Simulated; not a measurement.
**Quadrupolar parameters in KTiPSe5**

The cell is a computed structure from the Materials Project (it need not be an observed phase), taken as it stands.

```
CELL_PARAMETERS angstrom
9.30233 -3.71404 0.00000
9.30233 3.71404 0.00000
-0.99783 0.00000 6.67695
ATOMIC_POSITIONS crystal
K 0.26936 0.26936 0.76743
K 0.73064 0.73064 0.23257
Ti 0.27669 0.72331 0.00000
Ti 0.72331 0.27669 0.00000
P 0.13587 0.13587 0.21192
P 0.86413 0.86413 0.78808
Se 0.91561 0.91561 0.11011
Se 0.43923 0.43923 0.18057
Se 0.67440 0.15353 0.66856
Se 0.08439 0.08439 0.88989
Se 0.32560 0.84647 0.33144
Se 0.15353 0.67440 0.66856
Se 0.56077 0.56077 0.81943
Se 0.25276 0.25276 0.25760
Se 0.84647 0.32560 0.33144
Se 0.74724 0.74724 0.74240
```

Atom numbers follow the list; atoms alike are taken as one site, whose name carries the number of the first.

Method: Kohn–Sham DFT, r2SCAN, plane waves and PAW, scalar-relativistic, 500 eV cutoff, Γ-centred 4×4×4 k-points, Fermi–Dirac smearing 0.02 eV.

V_zz is the principal component of the electric field gradient with the largest magnitude, η = (V_xx − V_yy)/V_zz and C_Q = eQV_zz/h. Directions are in the Cartesian axes of the cell vectors above, for the atom listed; none is given where the gradient is under 0.02 or η is above 0.95.

(1) Which values are expected at the nuclei?

Results:

(1) 

```csv
site,first atom,first shell,V_zz (10²¹ V/m²),η,"direction of V_zz (x, y, z)"
K,1,8 Se at 3.37–3.89 Å,-1.20,0.25,-0.44 0.00 0.90
Ti,3,6 Se at 2.43–2.75 Å,-2.75,0.41,-0.04 0.00 1.00
P,5,4 Se at 2.15–2.24 Å,1.80,0.91,0.09 0.00 1.00
Se7,7,"1 P at 2.24 Å, 2 Ti at 2.75 Å",35.6,0.14,0.38 0.00 0.93
Se8,8,"2 Ti at 2.43 Å, angle 86°",5.22,0.74,0.94 0.00 0.33
Se9,9,"1 P at 2.21 Å, 1 Ti at 2.57 Å, angle 91°",40.6,0.28,0.53 0.81 -0.26
Se14,14,1 P at 2.15 Å,46.3,0.04,0.99 0.00 0.14
```

At Se7 V_zz points along its shortest bond, to P (within 6°). At Se9 V_zz points along the shorter of its two bonds, to P (within 7°). At Se14 V_zz points along its bond to P (within 1°).

Hardware: 1 thread of Arm Neoverse V2 (aarch64; 8 cores open to the job, memory cap 2.5 GiB, no GPU), a shared host with a load of 0.4 a core. Wall time 4.7 min, CPU time 4.7 min, peak memory 2.3 GiB.
